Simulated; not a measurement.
## Settings and field gradients in Ca2Ga2SiH2O8

Cell: a Materials Project structure (computed, not necessarily an observed phase).

Space group I-4 (No. 82); a = 9.0442, c = 9.0204 Å.

| site | Wyckoff | site symmetry | x | y | z |
| --- | --- | --- | --- | --- | --- |
| Ca | 8g | 1 | 0.8633 | 0.1415 | 0.8578 |
| Ga | 8g | 1 | 0.2554 | 0.0020 | 0.5006 |
| Si9 | 2d | -4.. | 0.5000 | 0.0000 | 0.2500 |
| Si10 | 2c | -4.. | 0.0000 | 0.5000 | 0.2500 |
| H | 8g | 1 | 0.3239 | 0.6882 | 0.6614 |
| O15 | 8g | 1 | 0.1505 | 0.8514 | 0.5897 |
| O16 | 8g | 1 | 0.5846 | 0.8747 | 0.1471 |
| O17 | 8g | 1 | 0.6114 | 0.3845 | 0.6158 |
| O26 | 8g | 1 | 0.9123 | 0.3767 | 0.3529 |

One atom of each set is listed; the run and its k-mesh use a cell of 30 atoms with edges of 7.83, 7.83, 7.83 Å.

Reference run. The numbers come from a DFT calculation (PBE, plane waves and PAW, scalar-relativistic, 420 eV cutoff, Γ-centred 4×4×4 k-points, Fermi–Dirac smearing 0.02 eV).

It gives V_zz (10²¹ V/m²) O17 12.13 (η 0.03), H 4.32 (η 0.01), Ga -3.66 (η 0.76), among others. Each of these runs changes the input as listed (caps on SCF iterations aside):

A. kpoints.mp_grid.grid: [4, 4, 4] → [3, 3, 3]; scf.eigensolver.kind: not typed → davidson; scf.occupations.width: 0.02 → 0.15
B. hamiltonian.xc: pbe → pbesol

**Question.** How does each run end, and how far do the gradients move?

**Answer.** 

```
run  O17 V_zz (η)   H V_zz (η)   Ga V_zz (η)  largest change of a gradient tensor, all atoms                                          note
  A  12.13 (0.03)  4.32 (0.01)  -3.66 (0.76)                                            0.00  converged; mesh coarser than the reference's
  B  11.60 (0.03)  4.36 (0.01)  -3.63 (0.75)                                            0.53                                     converged
```

Run B moves them most, on O17 (V_zz from 12.13 to 11.60).

Time and hardware: 3 timed runs behind this (inputs of 30 atoms) took 76 s to 1.9 min of wall time each, on one thread of Arm Neoverse V2. Launch command: `dft run input.yaml --threads 1 --pin off --max-ram 3072MiB --backend cpu --events-out ev --progress --plain --runs-dir out`. The hosts were shared, and the program was a development build.
